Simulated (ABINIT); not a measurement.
Runs of ABINIT 10.8.3 (patched build) on NaMgF3. The structure is cubic, space group Pm-3m (No. 221). The conventional cell has a = 3.951 Å, b = 3.951 Å, c = 3.951 Å, α = 90.00°, β = 90.00°, γ = 90.00°. Around Mg (site symmetry m-3m) lie 6 F at 1.98 Å. Na (site symmetry m-3m) is surrounded by 12 F at 2.79 Å. Around F (site symmetry 4/mmm) lie 2 Mg at 1.98 Å. The cell comes from a database or a generator and needn't be the stable form of this composition.

| task | potentials or basis | cell | k mesh | cutoff (eV) | smearing | cutoff smearing ecutsm (Ha) | scissor shift (eV) | dielectric constant of the model screening | valence bands | conduction bands | mesh quality | gap on the mesh (eV) | pressure (GPa) |
| --- | --- | --- | --- | --- | --- | --- | --- | --- | --- | --- | --- | --- | --- |
| optical spectrum by the Bethe-Salpeter equation | PseudoDojo NC SR PBEsol v0.4.1 standard | cell relaxed at zero pressure by an earlier run | 4 × 4 × 4, shifted | 1197 | fixed | 0.5 | 3.4 | 1.96 | 4 | 3 | coarse | - | 0.0 |
| single point | PseudoDojo NC SR PBEsol v0.4.1 standard | cell relaxed | 5 × 5 × 5 | 1197 | fermi-dirac 0.05 eV | - | - | - | - | - | not flagged | 6.09 | 0.0 |
| dielectric tensor | PseudoDojo NC SR PBEsol v0.4.1 standard | cell relaxed | 4 × 4 × 4, shifted | 1197 | fixed | 0.5 | - | - | - | - | coarse | - | 0.0 |
| positron lifetime | JTH PAW PBE v2.0 | as given | 5 × 5 × 5 | 816 | fermi-dirac 0.05 eV | - | - | - | - | - | not flagged | (a) | -2.9 |
| effective masses | PseudoDojo NC SR PBEsol v0.4.1 standard | as given | 5 × 5 × 5 | 1034 | fixed | - | - | - | - | - | not flagged | - | -3.3 |
| single point | PseudoDojo NC SR PBEsol v0.4.1 standard | as given | 5 × 5 × 5 | 1034 | fermi-dirac 0.05 eV | - | - | - | - | - | not flagged | 5.93 | -3.3 |
| relaxation of cell and atoms | PseudoDojo NC SR PBEsol v0.4.1 standard | relaxed | 5 × 5 × 5 | 1197 | fermi-dirac 0.05 eV | 0.5 | - | - | - | - | not flagged | 6.09 | 0.0 |

Alike in all rows: level PBEsol; no spin polarisation.

Task: Estimate the missing entries.

Result: (a) 5.90.

Caveats: some runs use coarse meshes; an odd mesh through Γ misses points on the zone boundary, where band edges often lie (some runs); the cutoff is short for stress, so the pressure is rough (some runs); spectra need much finer meshes, so this one isn't converged (some runs); the scissor shift was typed, not computed (some runs); exciton levels on so few k points bind far too strongly (some runs); the PAW basis is incomplete for the positron (some runs); the PAW data sets were made with another functional, which shifts forces and pressure a little (some runs).

Time and hardware: 7 timed runs behind this (inputs of 5 atoms) took 29 s to 7.5 min of wall time each (median 70 s), on one thread of Arm Neoverse V1 or Arm Neoverse V2. Among them: PBEsol single point (2 runs), 38 to 54 s each; PBEsol cell relaxation, 4.5 min. This isn't a like-for-like benchmark. The hosts were shared with other jobs.
